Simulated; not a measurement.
Bulk crystal (MoIr) after relaxation:

```cif
data_structure
_symmetry_space_group_name_H-M 'P 1'
_symmetry_Int_Tables_number 1
_cell_length_a 4.4558
_cell_length_b 2.7734
_cell_length_c 4.8430
_cell_angle_alpha 90.000
_cell_angle_beta 90.000
_cell_angle_gamma 90.000
_cell_volume 59.85
loop_
_atom_site_label
_atom_site_type_symbol
_atom_site_fract_x
_atom_site_fract_y
_atom_site_fract_z
_atom_site_occupancy
Mo1 Mo 0.25000 0.00000 0.17052 1
Mo2 Mo 0.75000 0.00000 0.82948 1
Ir1 Ir 0.25000 0.50000 0.67546 1
Ir2 Ir 0.75000 0.50000 0.32454 1
```

Miller indices refer to the conventional cell of Pmma (No. 51), a = 4.456 Å, b = 2.773 Å, c = 4.843 Å, α = 90.00°, β = 90.00°, γ = 90.00°.

The (001) slab of 12 planes, 12.9 Å thick with 15 Å of vacuum as cut; outer planes Mo (top) and Mo (bottom).

Level of theory: DFT PBE, scalar-relativistic, plane waves, PAW. Plane waves to 420 eV, a k mesh through Γ of 12×8×1 on the computed 12-atom cell and Gaussian smearing (0.10 eV); no spin polarisation. The cell repeats along c with a dipole correction in the vacuum.

Results for the relaxed slab:

```
Surface energy (mean of both faces) : 2.84 J/m²
Work function                       : 4.12 eV
```

Relaxation lowers the energy by 0.127 J/m² a face; the largest move is 0.128 Å.

| plane (bottom to top) | atoms | spacing to next, bulk (Å) | relaxed (Å) | change (%) |
| --- | --- | --- | --- | --- |
| 1 | Mo | 0.746 | 0.626 | -16.0 |
| 2 | Ir | 1.699 | 1.662 | -2.2 |
| 3 | Ir | 0.746 | 0.761 | +2.0 |
| 4 | Mo | 1.652 | 1.683 | +1.9 |
| 5 | Mo | 0.746 | 0.728 | -2.4 |
| 6 | Ir | 1.699 | 1.701 | +0.1 |
| 7 | Ir | 0.746 | 0.728 | -2.4 |
| 8 | Mo | 1.652 | 1.683 | +1.9 |
| 9 | Mo | 0.746 | 0.761 | +2.0 |
| 10 | Ir | 1.699 | 1.662 | -2.2 |
| 11 | Ir | 0.746 | 0.626 | -16.0 |
| 12 | Mo |  |  |  |

Slabs this thin can still miss converged surface energies by a few hundredths of a J/m² and work functions by about a tenth of an eV. Other terminations of this plane can be more stable.

Spin-orbit coupling is left out, which matters for the bands of heavy elements.

γ = (E_slab − N·E_bulk)/2A = 4.377 eV / (2 × 12.36 Å²) = 177.1 meV/Å² = 2.84 J/m², with N = 12 atoms.

The Mo-terminated surface relaxes mainly by drawing its outer Mo plane towards the Ir beneath, with a change of -16.0 % in that spacing. Atoms that have lost neighbours strengthen their remaining metallic d bonds, and charge smoothing at the surface also pulls them inward. The percentage overstates the bond strain, because the planes lie close together and the Mo–Ir bonds run largely sideways. Deeper changes are much smaller but don't fade steadily: the central Ir–Ir spacing is almost bulk-like, while the Mo–Ir spacings beside it still contract by 2.4 %.

The work function of 4.12 eV is far below that typical of elemental Ir and closer to that of Mo. This probably reflects the outer layer: Mo is more electropositive than Ir, so charge shifted inward leaves a surface dipole that eases electron emission. Since the slab is stoichiometric and its faces are equivalent, the surface energy belongs to this termination without a choice of chemical potentials. The work function applies to the clean surface, and adsorbed oxygen could change it markedly.

Wall time of the runs, where recorded: PBE single point (2 runs, 4 to 12 atoms), 6.1 s to 1.8 min each; PBE cell relaxation (4 atoms), 2.1 min; PBE relaxation (12 atoms), 6.3 min. They ran on 4 threads of Arm Neoverse N1. Launch command: `dft run input.yaml --threads 4 --pin off --max-ram 7168MiB --backend cpu --events-out ev --progress --plain --runs-dir out`. This isn't a like-for-like benchmark. The hosts were shared, so the times are rough. The program was a development build.
